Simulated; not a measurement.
Input and command of a calculation (plane waves; scalar-relativistic PAW potentials unless the input names others):

```yaml
crystal:
  lattice:
    - [8.8597241124, 0.0, -0.0013459329]
    - [0.0, 8.8597242146, 0.0]
    - [-2.2154997773, 0.0, 3.7474527641]
  atoms:
    - { symbol: Ga, position: [0.1721333277, 0.2922134637, 0.6884979126] }
    - { symbol: Ga, position: [0.1721333277, 0.7922134637, 0.6884979126] }
    - { symbol: Ga, position: [0.6721333277, 0.2922134637, 0.6884979126] }
    - { symbol: Ga, position: [0.6721333277, 0.7922134637, 0.6884979126] }
    - { symbol: Ga, position: [0.0778666723, 0.0422134637, 0.3115020874] }
    - { symbol: Ga, position: [0.0778666723, 0.5422134637, 0.3115020874] }
    - { symbol: Ga, position: [0.5778666723, 0.0422134637, 0.3115020874] }
    - { symbol: Ga, position: [0.5778666723, 0.5422134637, 0.3115020874] }
    - { symbol: Ga, position: [0.3278666723, 0.2077865363, 0.3115020874] }
    - { symbol: Ga, position: [0.3278666723, 0.7077865363, 0.3115020874] }
    - { symbol: Ga, position: [0.8278666723, 0.2077865363, 0.3115020874] }
    - { symbol: Ga, position: [0.8278666723, 0.7077865363, 0.3115020874] }
    - { symbol: Ga, position: [0.4221333277, 0.4577865363, 0.6884979126] }
    - { symbol: Ga, position: [0.4221333277, 0.9577865363, 0.6884979126] }
    - { symbol: Ga, position: [0.9221333277, 0.4577865363, 0.6884979126] }
    - { symbol: Ga, position: [0.9221333277, 0.9577865363, 0.6884979126] }
basis:
  ecutwfc: 420
kpoints:
  mp_grid: { grid: [4, 4, 9] }
hamiltonian:
  xc: PBE-sol
scf:
  occupations: { method: gaussian, width: 0.1 }
  max_iter: 100
output:
  forces: true
  eigenvalues: true
  stress: true
```

```bash
dft run input.yaml --threads 8 --pin off --max-ram 28672MiB --backend cpu --events-out ev --progress --plain --runs-dir out
```

**Question.** Will this input run?

**Answer.** The program refuses it, because of an unknown functional (hamiltonian.xc: "lda" → "PBE-sol"; the functional meant is spelt pbesol). With the sound run's settings it is accepted.

Abridged log:
```
Error: YAML parse error: error: line 28 column 7: hamiltonian.xc: unknown variant `PBE-sol`, expected one of `lda`, `lda-pw`, `pw92`, `pbe`, `pbesol`, `rpbe`, `revpbe`, `blyp`, `pbe0`, `revpbe0`, `b3lyp`, `b3lyp5`, `hse06`, `wpbeh`, `hiss`, `lc_wpbe`, `cam_b3lyp`, `hf`, `r2scan`, `r2scanh`, `r2scan0`, `r2scan50`
  --> <input>:28:7
   |
26 |   mp_grid: { grid: [4, 4, 9] }
27 | hamiltonian:
28 |   xc: PBE-sol
   |       ^ hamiltonian.xc: unknown variant `PBE-sol`, expected one of `lda`, `lda-pw`, `pw92`, `pbe`, `pbesol`, `rpbe`, `revpbe`, `blyp`, `pbe0`, `revpbe0`, `b3lyp`, `b3lyp5`, `hse06`, `wpbeh`, `hiss`, `lc_wpbe`, `cam_b3lyp`, `hf`, `r2scan`, `r2scanh`, `r2scan0`, `r2scan50`
29 | scf:
30 |   occupations: { method: gaussian, width: 0.1 }
   |
```